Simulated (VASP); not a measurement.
# V (Im-3m) in VASP: further runs, part 2 of 2

VASP 6.6.1. The steps go on from the part before.

## (4) Electric field gradients, PBEsol+U, collinear spin, ferromagnetic start

Contents of INCAR:

```
SYSTEM = V
  PREC = Accurate
  ENCUT = 500
  EDIFF = 1E-8
  ISMEAR = -5
  SIGMA = 0.05
  LREAL = .False.
  LASPH = .True.
  NELM = 120
  ALGO = Normal
  ISIF = 2
  LWAVE = .False.
  LCHARG = .False.
  ISPIN = 2
  MAGMOM = 2
  LORBIT = 11
  LMAXMIX = 4
  LDAU = .True.
  LDAUTYPE = 2
  LDAUL = 2
  LDAUU = 6
  LDAUJ = 1
  LDAUPRINT = 1
  GGA = PS
  LEFG = .True.
```

Contents of KPOINTS:

```
regular mesh
0
Gamma
  12 12 12
  0 0 0
```

Contents of POSCAR:

```
V
2.6229
   -0.577357123794      0.577357123794      0.577357123794
    0.577357123794     -0.577357123794      0.577357123794
    0.577357123794      0.577357123794     -0.577357123794
V
1
Direct
    0.0000000000      0.0000000000      0.0000000000
```

Potentials or basis: VASP PAW PBE potentials, release 64 (V).

Started as:

```
> cat potpaw_PBE.64/V/POTCAR > POTCAR
> mpirun -np 1 vasp_std > vasp.out
```

OUTCAR:

```text
SYSTEM = V
   PREC = Accurate
   ENCUT = 500
   EDIFF = 1E-8
   ISMEAR = -5
   LREAL = .False.
   LASPH = .True.
   NELM = 120
   ISIF = 2
   ISPIN = 2
   LORBIT = 11
   GGA = PS

 ion  position               nearest neighbor table
   1  0.000  0.000  0.000-

  LATTYP: Found a body centered cubic cell.
 ALAT       =     3.0287000000

  Lattice vectors:

 A1 = (  -1.5143500000,   1.5143500000,   1.5143500000)
 A2 = (   1.5143500000,  -1.5143500000,   1.5143500000)
 A3 = (   1.5143500000,   1.5143500000,  -1.5143500000)

Analysis of symmetry for initial positions (statically):
=====================================================================
 Subroutine PRICEL returns:
 Original cell was already a primitive cell.

 Routine SETGRP: Setting up the symmetry group for a
 body centered cubic supercell.

 Subroutine GETGRP returns: Found 48 space group operations
[... 9 lines left out ...]

 Routine SETGRP: Setting up the symmetry group for a
 body centered cubic supercell.

 Subroutine GETGRP returns: Found 48 space group operations
[... 9 lines left out ...]

 Routine SETGRP: Setting up the symmetry group for a
 body centered cubic supercell.

 Subroutine GETGRP returns: Found 48 space group operations
 (whereof 48 operations were pure point group operations)
 out of a pool of 48 trial point group operations.

The overall configuration has the point symmetry O_h .

 Subroutine INISYM returns: Found 48 space group operations
[... 5 lines left out ...]
                                     Primitive cell

  volume of cell :      13.8912

  direct lattice vectors                    reciprocal lattice vectors
    -1.514350000  1.514350000  1.514350000     0.000000000  0.330174662  0.330174662
     1.514350000 -1.514350000  1.514350000     0.330174662  0.000000000  0.330174662
     1.514350000  1.514350000 -1.514350000     0.330174662  0.330174662  0.000000000

  length of vectors
     2.622931140  2.622931140  2.622931140     0.466937486  0.466937486  0.466937486

  position of ions in fractional coordinates (direct lattice)
     0.000000000  0.000000000  0.000000000

  ion indices of the primitive-cell ions
   primitive index   ion index
                 1           1

----------------------------------------------------------------------------------------
[... 683 lines left out ...]
  --------------------------------------------------------------------------------------
  -------------------------------------------------------------------------------------
  Total        2.5635642      2.5635642      2.5635642      0.0000000      0.0000000     -0.0000000
  in kB      295.6759491    295.6759491    295.6759491      0.0000000      0.0000000     -0.0000000
  external PRESSURE =     295.6759491 kB  Pullay stress =       0.0000000 kB

 VOLUME and BASIS-vectors are now :
 -----------------------------------------------------------------------------
  energy-cutoff  :      500.00
  volume of cell :       13.89
      direct lattice vectors                 reciprocal lattice vectors
    -1.514350000  1.514350000  1.514350000     0.000000000  0.330174662  0.330174662
     1.514350000 -1.514350000  1.514350000     0.330174662  0.000000000  0.330174662
     1.514350000  1.514350000 -1.514350000     0.330174662  0.330174662  0.000000000

  length of vectors
     2.622931140  2.622931140  2.622931140     0.466937486  0.466937486  0.466937486

 FORCES acting on ions
    electron-ion (+dipol)            ewald-force                    non-local-force                 convergence-correction
 -----------------------------------------------------------------------------------------------
   0.452E-14 0.315E-14 0.389E-14   -.390E-15 -.859E-15 -.145E-15   -.207E-24 0.103E-24 0.103E-24   0.301E-14 0.148E-14 0.121E-14
 -----------------------------------------------------------------------------------------------
   0.452E-14 0.315E-14 0.389E-14   -.390E-15 -.859E-15 -.145E-15   -.207E-24 0.103E-24 0.103E-24   0.301E-14 0.148E-14 0.121E-14

 POSITION                                       TOTAL-FORCE (eV/Angst)
 -----------------------------------------------------------------------------------
      0.00000      0.00000      0.00000         0.000000      0.000000      0.000000
 -----------------------------------------------------------------------------------
    total drift:                                0.000000      0.000000      0.000000

--------------------------------------------------------------------------------------------------------

  FREE ENERGIE OF THE ION-ELECTRON SYSTEM (eV)
  ---------------------------------------------------
  free  energy   TOTEN  =        -4.3939457033 eV

  energy  without entropy=       -4.3939457033  energy(sigma->0) =       -4.39394570

--------------------------------------------------------------------------------------------------------

 Electric field gradients (V/A^2)
---------------------------------------------------------------------
 ion       V_xx      V_yy      V_zz      V_xy      V_xz      V_yz
---------------------------------------------------------------------
   1       0.000     0.000     0.000    -0.000    -0.000    -0.000
---------------------------------------------------------------------

 Electric field gradients after diagonalization (V/A^2)
 (convention: |V_zz| > |V_xx| > |V_yy|)
----------------------------------------------------------------------
 ion       V_xx      V_yy      V_zz     asymmetry (V_yy - V_xx)/ V_zz
----------------------------------------------------------------------
   1       0.000     0.000    -0.000       0.000
----------------------------------------------------------------------

 Eigenvectors
----------------------------------------------------------------------

 ion   1
 xx      -0.332    -0.480     0.812
 yy       0.746    -0.660    -0.086
 zz       0.577     0.577     0.577

----------------------------------------------------------------------

           NMR quadrupolar parameters

 Cq : quadrupolar parameter    Cq=e*Q*V_zz/h
 eta: asymmetry parameters     (V_yy - V_xx)/ V_zz
 Q  : nuclear electric quadrupole moment in mb (millibarn)
----------------------------------------------------------------------
 ion       Cq(MHz)       eta       Q (mb)
----------------------------------------------------------------------
   1      -0.000       0.000       1.000
----------------------------------------------------------------------

--------------------------------------------------------------------------------------------------------

 -----------------------------------------------------------------------------
|                                                                             |
|           W    W    AA    RRRRR   N    N  II  N    N   GGGG   !!!           |
|           W    W   A  A   R    R  NN   N  II  NN   N  G    G  !!!           |
|           W    W  A    A  R    R  N N  N  II  N N  N  G       !!!           |
|           W WW W  AAAAAA  RRRRR   N  N N  II  N  N N  G  GGG   !            |
|           WW  WW  A    A  R   R   N   NN  II  N   NN  G    G                |
|           W    W  A    A  R    R  N    N  II  N    N   GGGG   !!!           |
|                                                                             |
|     Tetrahedron method does not include variations of the Fermi             |
|     occupations, so forces and stress will be inaccurate. We suggest        |
|     using a different smearing scheme ISMEAR = 1 or 2 for metals in         |
|     relaxations.                                                            |
|                                                                             |
 -----------------------------------------------------------------------------

 total charge

# of ion       s       p       d       tot
------------------------------------------
    1        0.590   0.715   3.385   4.690

 magnetization (x)

# of ion       s       p       d       tot
------------------------------------------
    1        0.002   0.132   1.941   2.075

 BZINTS: Fermi energy:    7.131793;    5.000000 electrons
         Band energy: 0.213899E+02;  BLOECHL correction:   -0.041848

=======================================================================
```

OSZICAR:

```text
N       E                     dE             d eps       ncg     rms          rms(c)
DAV:   1     0.762517340934E+01    0.76252E+01   -0.20084E+03  2037   0.684E+02
DAV:   2    -0.526384889982E+01   -0.12889E+02   -0.12481E+02  2023   0.791E+01
DAV:   3    -0.536860140385E+01   -0.10475E+00   -0.10450E+00  2660   0.979E+00
DAV:   4    -0.536926051756E+01   -0.65911E-03   -0.65744E-03  2751   0.659E-01
[... 15 lines left out ...]
DAV:  20    -0.439394581931E+01    0.41717E-06   -0.62646E-08  2345   0.224E-03    0.418E-04
DAV:  21    -0.439394589326E+01   -0.73953E-07   -0.27999E-09  1218   0.482E-04    0.181E-04
DAV:  22    -0.439394564795E+01    0.24531E-06   -0.84702E-09  1176   0.870E-04    0.669E-05
DAV:  23    -0.439394569727E+01   -0.49322E-07   -0.43510E-10  1162   0.234E-04    0.951E-06
DAV:  24    -0.439394570334E+01   -0.60616E-08   -0.46625E-11  1092   0.672E-05
   1 F= -.43939457E+01 E0= -.43939457E+01  d E =0.000000E+00  mag=     2.0516
```

stdout:

```text
POSCAR found type information on POSCAR V
 POSCAR found :  1 types and       1 ions
 scaLAPACK will be used
 -----------------------------------------------------------------------------
[... 25 lines left out ...]
|     Tetrahedron method does not include variations of the Fermi             |
|     occupations, so forces and stress will be inaccurate. We suggest        |
|     using a different smearing scheme ISMEAR = 1 or 2 for metals in         |
|     relaxations.                                                            |
|                                                                             |
 -----------------------------------------------------------------------------
```

Results:

```yaml
Free_energy: -4.3939 eV
Pressure: 29.6 GPa
Band_gap_on_the_k_mesh: none (metal or under the smearing width)
Net_moment: 2.05 μB per cell
Site_moments: V +2.08 μB
Valence_electrons_inside_the_program's_atomic_spheres: V 4.69
```

Electric field gradients, principal values (V/Å²):
```
atom    Vxx    Vyy    Vzz
 1 V  0.000  0.000  0.000
```

Eigenvalues of the final occupation matrices:
```
    site  spin  trace               eigenvalues
site 1 d     1   2.68  0.22 0.22 0.75 0.75 0.75
site 1 d     2   0.73  0.06 0.06 0.06 0.27 0.27
```

Caveat: the pressure on the cell as given is tens of GPa; the PAW data sets were made with another functional, which shifts forces and pressure a little; the U is typed as a test and isn't derived for this compound; tetrahedron occupations give inexact forces and stress in metals. The state reached can hang on the start; a lower one may exist.

## (5) For comparison

An earlier run on the cell as given: functional PBE; potentials or basis VASP PAW PBE potentials, release 64 (V_sv); cutoff 520 eV; k mesh 12 × 12 × 12; occupations fermi-dirac, width 0.05 eV; collinear spin, ferromagnetic start; starting moments [2.0] μB.

- Pressure: -5.2 GPa
- Band gap on the k mesh: none (metal or under the smearing width)
- Net moment: 0.00 μB per cell
- Valence electrons inside the program's atomic spheres: V 11.60

## (6) The runs side by side

```tsv
task	level	potentials or basis	spin	U	cell	cutoff (eV)	smearing	LDAUTYPE	hund's J	other keys	gap on the mesh (eV)	pressure (GPa)	moment (μB)
density of states	r2SCAN+U	VASP PAW PBE potentials, release 64 (V_sv)	collinear, random start	V d U = 4.5 eV	as given	450	tetrahedron	-	-	NELMIN = 8; LREAL = Auto; ENCUT = 450	none	34.4	1.75
electric field gradients	LDA+U	VASP PAW LDA potentials, release 64 (V_sv)	collinear, random start	V d U = 3 eV, J = 0.5 eV	volume scaled by 1.08	520	tetrahedron	2	0.5	NBANDS = 10	none	-19.7	0.70
electric field gradients	PBEsol+U	VASP PAW PBE potentials, release 64 (V)	collinear, ferromagnetic start	V d U = 6 eV, J = 1.0 eV	as given	500	tetrahedron	2	1	-	none	29.6	2.05
single point	PBE	VASP PAW PBE potentials, release 64 (V_sv)	collinear, ferromagnetic start	-	as given	520	fermi-dirac 0.05 eV	-	-	-	none	-5.2	0.00
```

Alike in all rows: k mesh 12 × 12 × 12.

Caveats: the U is typed as a test and isn't derived for this compound (some runs); tetrahedron occupations give inexact forces and stress in metals (some runs); the pressure on the cell as given is tens of GPa (some runs); the PAW data sets were made with another functional, which shifts forces and pressure a little (some runs).

Total energies depend on the potentials used, so only differences within one code and one set of settings carry meaning.
